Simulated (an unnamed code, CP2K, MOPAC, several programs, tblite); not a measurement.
Energy against volume for a 7-atom cell of ZnIn2Te4 started from a crystallographic database, at fixed shape and fractional coordinates, computed by several methods (PBE and r2SCAN, where shown, with plane waves in the unnamed code); the cell shown is that of r2SCAN. With free coordinates or axes held, a curve is too stiff, and on another method's shape its minimum isn't the method's own volume. The symmetry is I-4 (No. 82, tetragonal); a = 6.202 Å, c = 12.488 Å in the conventional setting, 34.31 Å³ an atom. Zn is surrounded by 4 Te at 2.67 Å; In is surrounded by 4 Te at 2.82 Å; Te is surrounded by 1 Zn at 2.67 Å and 2 In at 2.82 Å. (Simulation; spin polarisation is off.) Energies count from each curve's lowest point; fits are third-order Birch-Murnaghan.

```cif
data_structure
_symmetry_space_group_name_H-M 'I-4'
_symmetry_Int_Tables_number 82
_cell_length_a 6.2018
_cell_length_b 6.2018
_cell_length_c 12.4879
_cell_angle_alpha 90.000
_cell_angle_beta 90.000
_cell_angle_gamma 90.000
_cell_volume 480.32
loop_
_atom_site_label
_atom_site_type_symbol
_atom_site_symmetry_multiplicity
_atom_site_Wyckoff_symbol
_atom_site_fract_x
_atom_site_fract_y
_atom_site_fract_z
_atom_site_occupancy
Zn1 Zn 2 a 0.00000 0.00000 0.00000 1
In1 In 2 b 0.50000 0.50000 0.00000 1
In2 In 2 c 0.00000 0.50000 0.25000 1
Te1 Te 8 g 0.26212 0.21652 0.13095 1
```

**Question.** PBE, on the shape of its own relaxed cell, gives

| V (Å³/atom) | E (meV/atom) |
| --- | --- |
| 33.086 | 16.50 |
| 34.142 | 3.85 |
| 35.198 | 0.00 |
| 36.254 | 3.54 |
| 37.310 | 13.29 |

What equilibrium volume and bulk modulus follow?

**Answer.** V₀ = 35.19 Å³ an atom and B₀ = 37 GPa.

**Question.** PM7 (MOPAC), on the shape of the cell shown, as a cluster of 56 atoms at the zone centre, gives
```tsv
V (Å³/atom)	E (meV/atom)
30.192	226.74
32.250	54.15
34.309	0.00
36.367	28.19
38.426	113.92
```
What equilibrium volume and bulk modulus follow?

**Answer.** V₀ = 34.52 Å³ an atom and B₀ = 103 GPa.

**Question.** GFN2-xTB (tblite), on the shape of the cell shown, as a cluster of 56 atoms at the zone centre, gives
```
V (Å³/atom)  E (meV/atom)
     30.192        119.82
     32.250         32.82
     34.309          0.00
     36.367          4.42
     38.426         34.44
```
What equilibrium volume and bulk modulus follow?

**Answer.** V₀ = 35.02 Å³ an atom and B₀ = 43 GPa.

r2SCAN, on the shape of its own relaxed cell:

| V (Å³/atom) | E (meV/atom) |
| --- | --- |
| 32.250 | 18.86 |
| 33.279 | 4.48 |
| 34.309 | 0.00 |
| 35.338 | 3.87 |
| 36.367 | 14.77 |

V₀ = 34.32 Å³ an atom and B₀ = 43 GPa.

PBE/SZV (CP2K), on the shape of the cell shown:

| V (Å³/atom) | E (meV/atom) |
| --- | --- |
| 30.192 | 258.27 |
| 32.250 | 121.79 |
| 34.309 | 42.75 |
| 36.367 | 5.90 |
| 38.426 | 0.00 |

The lowest point is an end point, so the minimum isn't bracketed.

Wall-clock times, where recorded: PBE single point in the unnamed code (5 runs, 7 atoms), 21 to 26 s each on 2 threads; r2SCAN single point in the unnamed code (5 runs, 7 atoms), 43 to 47 s each on 2 threads. They ran on Arm Neoverse V2. The hosts were shared, and the unnamed code was a development build.
